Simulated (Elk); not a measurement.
## Band table of In

```yaml
crystal:
  lattice:
    - [-1.62974, 1.62974, 2.49290]
    - [1.62974, -1.62974, 2.49290]
    - [1.62974, 1.62974, -2.49290]
  atoms:
    - { symbol: In, position: [0.00000, 0.00000, 0.00000] }
```

The cell is the one relaxed in the Materials Project (mp-1055994), not relaxed further here; entries there can be hypothetical.

Spin–orbit coupling is left out, though it moves levels of the heavy atoms by tenths of an eV or more.

Level of theory: DFT, PBE, all-electron APW+lo, Dirac cores, scalar-relativistic bands (Elk 11.2.3 with local patches).

Sampling and basis: a Γ-centred 12×12×12 k mesh, Fermi–Dirac smearing of 0.0272 eV, R·Kmax = 8 on the mean sphere radius, lmax = 10, no spin polarisation; no run of a second program bears this one out, and levels, gaps and moments can depend on Elk's basis and start.

Path points, in fractions of the reciprocal vectors: Γ (0.000, 0.000, 0.000), X (0.000, 0.000, 0.500), P (0.250, 0.250, 0.250), N (0.000, 0.500, 0.000), M (0.500, 0.500, -0.500), S (0.357, 0.643, -0.357), S0 (-0.357, 0.357, 0.357). Levels in eV from the Fermi level; bands 4 to 14, counted from the lowest band of the run. The gap is zero.

```
# k(1/Å) point b4 b5 b6 b7 b8 b9 b10 b11 b12 b13 b14
0.000 Γ -14.66 -14.55 -14.55 -14.48 -14.37 -9.44 10.50 10.50 10.66 11.95 13.86
0.080 - -14.66 -14.55 -14.55 -14.48 -14.37 -9.42 10.29 10.39 10.46 11.75 14.10
0.160 - -14.65 -14.56 -14.54 -14.48 -14.38 -9.34 9.79 9.97 10.09 11.31 14.71
0.241 - -14.63 -14.57 -14.53 -14.47 -14.38 -9.21 9.17 9.37 9.67 10.82 15.49
0.321 - -14.61 -14.58 -14.52 -14.47 -14.39 -9.02 8.51 8.73 9.19 10.34 14.41
0.401 - -14.60 -14.57 -14.50 -14.47 -14.40 -8.78 7.85 8.10 8.67 9.88 13.12
0.481 - -14.61 -14.54 -14.48 -14.48 -14.40 -8.49 7.22 7.49 8.12 9.46 11.87
0.561 - -14.63 -14.50 -14.50 -14.46 -14.39 -8.14 6.61 6.91 7.52 9.07 10.72
0.641 - -14.66 -14.52 -14.46 -14.43 -14.38 -7.74 6.05 6.38 6.84 8.73 9.72
0.722 - -14.68 -14.55 -14.41 -14.41 -14.37 -7.29 5.54 5.89 6.04 8.42 8.92
0.802 - -14.70 -14.58 -14.38 -14.37 -14.35 -6.77 5.07 5.13 5.44 8.15 8.33
0.882 - -14.72 -14.61 -14.36 -14.34 -14.33 -6.21 4.13 4.66 5.06 7.89 7.92
0.962 - -14.74 -14.64 -14.33 -14.32 -14.29 -5.59 3.11 4.31 4.72 7.57 7.73
1.042 - -14.75 -14.66 -14.31 -14.31 -14.25 -4.93 2.08 4.02 4.45 7.34 7.57
1.123 - -14.76 -14.68 -14.30 -14.30 -14.22 -4.21 1.07 3.78 4.23 7.17 7.45
1.203 - -14.77 -14.70 -14.29 -14.28 -14.20 -3.44 0.09 3.62 4.07 7.05 7.37
1.283 - -14.78 -14.71 -14.29 -14.28 -14.19 -2.63 -0.85 3.52 3.98 6.99 7.31
1.363 X -14.78 -14.72 -14.29 -14.28 -14.19 -1.89 -1.63 3.48 3.95 6.96 7.30
1.442 - -14.78 -14.71 -14.29 -14.28 -14.19 -1.86 -1.62 3.34 3.81 7.17 7.48
1.521 - -14.77 -14.71 -14.30 -14.30 -14.19 -1.77 -1.59 2.98 3.46 7.69 7.95
1.599 - -14.75 -14.69 -14.32 -14.31 -14.18 -1.61 -1.53 2.49 3.05 8.40 8.61
1.678 - -14.72 -14.67 -14.36 -14.33 -14.18 -1.46 -1.40 1.97 2.65 9.23 9.39
1.757 - -14.68 -14.66 -14.40 -14.34 -14.18 -1.38 -1.14 1.43 2.29 10.12 10.26
1.836 - -14.64 -14.64 -14.44 -14.35 -14.18 -1.31 -0.82 0.92 2.01 11.04 11.19
1.914 - -14.63 -14.59 -14.49 -14.37 -14.18 -1.26 -0.45 0.42 1.83 11.89 12.17
1.993 P -14.62 -14.54 -14.54 -14.37 -14.18 -1.24 -0.03 -0.03 1.77 12.31 13.21
2.074 - -14.62 -14.54 -14.54 -14.37 -14.19 -1.49 -0.21 0.27 1.99 11.97 13.10
2.154 - -14.62 -14.55 -14.53 -14.37 -14.20 -1.93 -0.60 0.89 2.50 11.43 12.87
2.234 - -14.62 -14.56 -14.50 -14.38 -14.22 -2.38 -1.04 1.63 3.13 10.91 12.59
2.314 - -14.61 -14.57 -14.48 -14.39 -14.24 -2.78 -1.48 2.44 3.83 10.43 12.33
2.395 - -14.60 -14.59 -14.45 -14.42 -14.25 -3.14 -1.88 3.31 4.57 10.03 12.09
2.475 - -14.60 -14.59 -14.46 -14.42 -14.26 -3.45 -2.25 4.23 5.31 9.71 11.88
2.555 - -14.62 -14.58 -14.50 -14.39 -14.26 -3.71 -2.56 5.19 6.04 9.50 11.70
2.636 - -14.63 -14.56 -14.54 -14.35 -14.26 -3.92 -2.82 6.17 6.67 9.49 11.55
2.716 - -14.64 -14.58 -14.55 -14.33 -14.26 -4.08 -3.03 7.11 7.16 9.75 11.44
2.796 - -14.65 -14.61 -14.54 -14.31 -14.26 -4.19 -3.18 7.34 8.09 10.29 11.35
2.877 - -14.65 -14.62 -14.54 -14.30 -14.25 -4.26 -3.27 7.42 8.85 10.98 11.30
2.957 N -14.66 -14.63 -14.54 -14.29 -14.25 -4.28 -3.31 7.44 9.17 11.27 11.40
3.039 - -14.65 -14.62 -14.53 -14.30 -14.26 -4.71 -2.82 7.46 9.18 11.29 11.40
3.122 - -14.65 -14.62 -14.53 -14.30 -14.27 -5.37 -2.00 7.54 9.20 11.35 11.42
3.204 - -14.64 -14.62 -14.53 -14.31 -14.29 -6.01 -1.08 7.68 9.24 11.38 11.51
3.286 - -14.64 -14.61 -14.52 -14.33 -14.31 -6.61 -0.10 7.85 9.29 11.40 11.67
3.368 - -14.63 -14.60 -14.51 -14.34 -14.34 -7.15 0.93 8.08 9.37 11.41 11.88
3.451 - -14.63 -14.59 -14.51 -14.37 -14.36 -7.64 2.01 8.34 9.46 11.43 12.15
3.533 - -14.62 -14.58 -14.50 -14.40 -14.37 -8.07 3.14 8.64 9.58 11.45 12.47
3.615 - -14.63 -14.57 -14.51 -14.43 -14.38 -8.44 4.31 8.96 9.72 11.48 12.84
3.697 - -14.63 -14.56 -14.51 -14.45 -14.38 -8.75 5.51 9.31 9.88 11.52 13.27
3.780 - -14.64 -14.56 -14.52 -14.47 -14.38 -9.00 6.73 9.66 10.04 11.56 13.73
3.862 - -14.64 -14.55 -14.53 -14.48 -14.38 -9.19 7.96 10.00 10.21 11.61 14.18
3.944 - -14.65 -14.55 -14.54 -14.48 -14.37 -9.33 9.15 10.31 10.36 11.68 14.26
4.026 - -14.66 -14.55 -14.55 -14.48 -14.37 -9.42 10.12 10.46 10.54 11.81 14.00
4.109 Γ -14.66 -14.55 -14.55 -14.48 -14.37 -9.44 10.50 10.50 10.66 11.95 13.86
4.193 - -14.66 -14.55 -14.55 -14.49 -14.37 -9.42 10.31 10.31 10.54 11.76 14.10
4.277 - -14.67 -14.54 -14.54 -14.49 -14.37 -9.33 9.84 9.84 10.19 11.36 13.61
4.361 - -14.68 -14.52 -14.52 -14.50 -14.36 -9.18 9.26 9.26 9.64 10.91 12.44
4.445 - -14.69 -14.51 -14.50 -14.50 -14.35 -8.98 8.64 8.64 8.89 10.48 11.42
4.529 - -14.70 -14.53 -14.48 -14.48 -14.35 -8.72 7.93 8.04 8.04 10.08 10.64
4.613 - -14.72 -14.55 -14.45 -14.45 -14.34 -8.39 6.83 7.46 7.46 9.71 10.05
4.697 - -14.73 -14.57 -14.42 -14.42 -14.33 -8.01 5.66 6.93 6.93 9.38 9.59
4.781 - -14.76 -14.60 -14.39 -14.39 -14.32 -7.57 4.49 6.44 6.44 9.10 9.23
4.865 - -14.77 -14.62 -14.36 -14.36 -14.31 -7.06 3.33 6.01 6.01 8.85 8.94
4.949 - -14.79 -14.64 -14.33 -14.33 -14.30 -6.50 2.19 5.64 5.64 8.65 8.71
5.033 - -14.80 -14.67 -14.30 -14.30 -14.29 -5.88 1.10 5.33 5.33 8.48 8.52
5.117 - -14.82 -14.68 -14.29 -14.28 -14.28 -5.20 0.05 5.09 5.09 8.35 8.38
5.201 - -14.82 -14.70 -14.28 -14.26 -14.26 -4.46 -0.95 4.91 4.91 8.26 8.29
5.285 - -14.83 -14.71 -14.28 -14.25 -14.25 -3.68 -1.89 4.81 4.81 8.21 8.23
5.369 M -14.83 -14.71 -14.28 -14.25 -14.25 -2.98 -2.64 4.77 4.77 8.19 8.21
5.448 - -14.83 -14.71 -14.28 -14.25 -14.25 -2.96 -2.61 4.41 4.80 8.21 8.60
5.526 - -14.81 -14.70 -14.29 -14.27 -14.25 -2.91 -2.52 3.62 4.89 8.26 9.53
5.605 - -14.79 -14.68 -14.30 -14.29 -14.26 -2.83 -2.37 2.70 5.04 8.34 10.67
5.684 - -14.77 -14.65 -14.31 -14.31 -14.26 -2.72 -2.15 1.76 5.25 8.46 11.94
5.763 - -14.75 -14.62 -14.34 -14.33 -14.27 -2.60 -1.88 0.87 5.51 8.61 13.27
5.842 - -14.73 -14.57 -14.38 -14.35 -14.29 -2.50 -1.55 0.07 5.83 8.79 14.67
5.921 S -14.72 -14.53 -14.42 -14.37 -14.30 -2.54 -1.17 -0.51 6.20 9.01 16.11
6.000 - -14.70 -14.51 -14.43 -14.38 -14.30 -2.76 -1.28 -0.21 6.44 9.16 16.92
6.079 - -14.69 -14.51 -14.43 -14.41 -14.31 -3.07 -1.68 0.63 6.74 9.34 17.63
6.158 - -14.68 -14.53 -14.43 -14.40 -14.31 -3.37 -2.06 1.57 7.07 9.56 17.01
6.238 - -14.67 -14.56 -14.46 -14.37 -14.30 -3.63 -2.41 2.58 7.44 9.80 16.15
6.317 - -14.66 -14.58 -14.48 -14.33 -14.30 -3.85 -2.70 3.62 7.84 10.08 15.35
6.396 - -14.65 -14.61 -14.50 -14.30 -14.30 -4.02 -2.93 4.68 8.25 10.38 14.62
6.475 - -14.64 -14.62 -14.52 -14.30 -14.28 -4.15 -3.12 5.73 8.63 10.69 13.49
6.555 - -14.65 -14.63 -14.53 -14.29 -14.26 -4.23 -3.24 6.68 8.96 10.97 12.35
6.634 - -14.66 -14.63 -14.53 -14.29 -14.26 -4.28 -3.30 7.34 9.15 11.19 11.56
6.713 - -14.66 -14.63 -14.53 -14.29 -14.26 -4.28 -3.30 7.34 9.15 11.19 11.56
6.792 - -14.65 -14.63 -14.53 -14.29 -14.26 -4.23 -3.24 6.68 8.96 10.97 12.35
6.872 - -14.64 -14.62 -14.52 -14.30 -14.28 -4.15 -3.12 5.73 8.63 10.69 13.49
6.951 - -14.65 -14.61 -14.50 -14.30 -14.30 -4.02 -2.93 4.68 8.25 10.38 14.62
7.030 - -14.66 -14.58 -14.48 -14.33 -14.30 -3.85 -2.70 3.62 7.84 10.08 15.35
7.109 - -14.67 -14.56 -14.46 -14.37 -14.30 -3.63 -2.41 2.58 7.44 9.80 16.15
7.189 - -14.68 -14.53 -14.43 -14.40 -14.31 -3.37 -2.06 1.57 7.07 9.56 17.01
7.268 - -14.69 -14.51 -14.43 -14.41 -14.31 -3.07 -1.68 0.63 6.74 9.34 17.63
7.347 - -14.70 -14.51 -14.43 -14.38 -14.30 -2.76 -1.28 -0.21 6.44 9.16 16.92
7.426 S0 -14.72 -14.53 -14.42 -14.37 -14.30 -2.54 -1.17 -0.51 6.20 9.01 16.11
7.507 - -14.69 -14.48 -14.45 -14.39 -14.31 -2.87 -0.73 -0.72 6.63 9.27 17.63
7.588 - -14.68 -14.49 -14.43 -14.41 -14.33 -3.46 -0.57 -0.24 7.11 9.58 18.07
7.669 - -14.66 -14.52 -14.42 -14.39 -14.35 -4.15 -0.22 0.31 7.63 9.93 17.27
7.750 - -14.65 -14.54 -14.44 -14.37 -14.36 -4.84 0.25 0.90 8.18 10.33 16.52
7.831 - -14.63 -14.57 -14.44 -14.39 -14.34 -5.50 0.81 1.53 8.76 10.77 15.82
7.912 - -14.62 -14.58 -14.45 -14.41 -14.33 -6.13 1.44 2.21 9.35 11.26 15.16
7.993 - -14.61 -14.59 -14.45 -14.43 -14.33 -6.70 2.14 2.93 9.93 11.80 14.55
8.074 - -14.60 -14.59 -14.45 -14.44 -14.34 -7.23 2.90 3.69 10.46 12.38 13.99
8.155 - -14.60 -14.60 -14.47 -14.44 -14.36 -7.70 3.72 4.49 10.87 13.00 13.48
8.236 - -14.59 -14.59 -14.48 -14.43 -14.39 -8.11 4.59 5.32 11.09 13.02 13.64
8.316 - -14.60 -14.59 -14.50 -14.42 -14.42 -8.47 5.51 6.19 11.12 12.62 14.24
8.397 - -14.60 -14.58 -14.51 -14.44 -14.41 -8.77 6.47 7.08 11.02 12.28 14.44
8.478 - -14.62 -14.57 -14.53 -14.46 -14.40 -9.01 7.45 8.00 10.87 12.01 14.28
8.559 - -14.63 -14.56 -14.53 -14.47 -14.38 -9.20 8.44 8.92 10.72 11.81 14.16
8.640 - -14.65 -14.56 -14.55 -14.48 -14.38 -9.34 9.39 9.78 10.60 11.72 14.08
8.721 - -14.66 -14.55 -14.55 -14.48 -14.37 -9.42 10.16 10.43 10.52 11.80 14.03
8.802 Γ -14.66 -14.55 -14.55 -14.48 -14.37 -9.44 10.50 10.50 10.66 11.95 13.86
```

Timing: the Elk run behind this needed 39 s of wall time on one thread (processor not recorded). Launch command: `OMP_NUM_THREADS=1 elk`.
